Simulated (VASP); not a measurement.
# TaAs: how does this run end? (vacuum levels of a slab or layer)

TaAs, slab, 8 atoms in the cell. PBE; PAW potentials Ta_pv, As (PBE set).

INCAR:
```
ALGO = Normal
AMIN = 0.01
DIPOL = 0.5 0.5 0.5
EDIFF = 1E-6
ENCUT = 290
GGA = PE
ISMEAR = 0
KPAR = 4
LASPH = T
LCHARG = F
LDIPOL = T
LREAL = F
LVHAR = T
LWAVE = F
NELM = 150
PREC = Accurate
SIGMA = 0.1
```

KPOINTS:
```
Automatic mesh
0
Gamma
  7 7 1
  0 0 0
```

POSCAR:
```
TaAs
1.0
    3.4635542207      0.0000000000      0.0000000000
    0.0000000000      3.4635542207      0.0000000000
    0.0000000000      0.0000000000     24.7820575935
Ta As
4 4
Direct
    0.8337000000      0.8337000000      0.3026383089
    0.8337000000      0.3337000000      0.4212069881
    0.3337000000      0.3337000000      0.5397756673
    0.3337000000      0.8337000000      0.6583443465
    0.3337000000      0.3337000000      0.3416556535
    0.3337000000      0.8337000000      0.4602243327
    0.8337000000      0.8337000000      0.5787930119
    0.8337000000      0.3337000000      0.6973616911
```

Commands:
```
cat potpaw_PBE.64/Ta_pv/POTCAR potpaw_PBE.64/As/POTCAR > POTCAR
mpirun -np 4 vasp_std > vasp.out
```

## Answer

The electronic loop stops at its limit of 150 steps (NELM) without converging; the working input needs 32.

Cause: LDIPOL without IDIPOL. IDIPOL names the axis along which LDIPOL corrects.

Changes that mend it:
```
+ IDIPOL = 3
```

Cost: 3 timed runs behind this (1 unconverged or failed) lasted 54 s to 44 min of wall time each, on 4 MPI ranks of Intel Xeon Platinum 8259CL (Skylake/Cascade Lake). Of these: PBE relaxation, 44 min. The hosts were shared, so the times are rough.
